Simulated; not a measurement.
The system is Fe.

```
Fe
1.0
     2.41537    0.00000    0.00000
     1.20126    2.35867    0.00000
     0.00726   -0.00016    4.27309
Fe
2
Cartesian
  0.6084 0.5412 1.0683
  3.0155 1.8173 3.2048
```

This isn't the form of Fe at room conditions, which is bcc.

Base run:

* Program: an electronic-structure code
* Functional: PBEsol
* Potentials or basis: all-electron LAPW, scalar-relativistic
* Cutoff: 328 eV (chosen from the basis error)
* Basis error allowed: 0.001 eV/atom
* k mesh: 12 × 11 × 6
* Occupations: fermi-dirac, width 0.05 eV
* Spin: collinear spin, ferromagnetic start
* Starting moments: [3.0, 3.0] μB

Its results: band gap on the k mesh none (metal or under the smearing width); pressure -11.9 GPa; largest force 0.072 eV/Å.

The run is repeated on the same cell with these changes: spin from collinear spin, ferromagnetic start to no spin polarisation. What comes out?

Band gap on the k mesh none (metal or under the smearing width); pressure -39.5 GPa; largest force 0.474 eV/Å.

Caveats: the pressure on the cell as given is tens of GPa (some runs).

Of two timed runs behind this (PBEsol single point; inputs of 2 atoms), the shorter took 69 s of wall time and the longer 2.7 min, on 2 threads of Intel Xeon at 2.5 GHz (Skylake/Cascade Lake). The hosts were shared with other jobs. The program was a development build.
